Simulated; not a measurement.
# KNbO3: the cost of one run

Computed with an electronic-structure code (DFT PBE, scalar-relativistic, plane waves, PAW, unless a step's input says otherwise).

3 further runs of the same task are left out: 1 that didn't finish, 2 set aside as unsound or not needed.

## (1) The starting structure

It takes space group Pm-3m (No. 221, cubic). The conventional cell has a = 4.026 Å, b = 4.026 Å, c = 4.026 Å, α = 90.00°, β = 90.00°, γ = 90.00°. Around K (site symmetry m-3m) lie 12 O at 2.85 Å. Nb (site symmetry m-3m) has 6 O at 2.01 Å as nearest neighbours. O (site symmetry 4/mmm) is surrounded by 2 Nb at 2.01 Å and 4 K at 2.85 Å.

Structure file:

```xyz
5
Lattice="4.0265 0.0000 0.0000 0.0000 4.0265 0.0000 0.0000 0.0000 4.0265" Properties=species:S:1:pos:R:3 pbc="T T T"
K     0.0000    0.0000    0.0000
Nb    2.0132    2.0132    2.0132
O     0.0000    2.0132    2.0132
O     2.0132    0.0000    2.0132
O     2.0132    2.0132    0.0000
```

It goes back to an entry of the Materials Project, which need not be the stable form.

It is the result of an earlier relaxation at this level (volume 13.06 Å³/atom; gap on the mesh: 1.53 eV).

## (2) The unstrained reference

The input, input.yaml:

```yaml
crystal:
  lattice:
    - [4.0264980818, 0.0, 0.0]
    - [0.0, 4.0264980818, 0.0]
    - [0.0, 0.0, 4.0264980818]
  atoms:
    - { symbol: K, position: [0.0, 0.0, 0.0] }
    - { symbol: Nb, position: [0.5, 0.5, 0.5] }
    - { symbol: O, position: [0.0, 0.5, 0.5] }
    - { symbol: O, position: [0.5, 0.0, 0.5] }
    - { symbol: O, position: [0.5, 0.5, 0.0] }
basis:
  ecutwfc: 420
kpoints:
  mp_grid: { grid: [8, 8, 8] }
hamiltonian:
  xc: pbe
scf:
  occupations: { method: gaussian, width: 0.02 }
output:
  forces: true
  stress: true
  eigenvalues: true
```

Command:

```bash
dft run input.yaml --threads 1 --pin off --max-ram 2560MiB --backend cpu --events-out ev --progress --plain --runs-dir out
```

Q: Estimate wall time and peak memory on 1 thread of Arm Neoverse N1, shared host.

About 5.8 s, with a peak of 0.34 GiB.
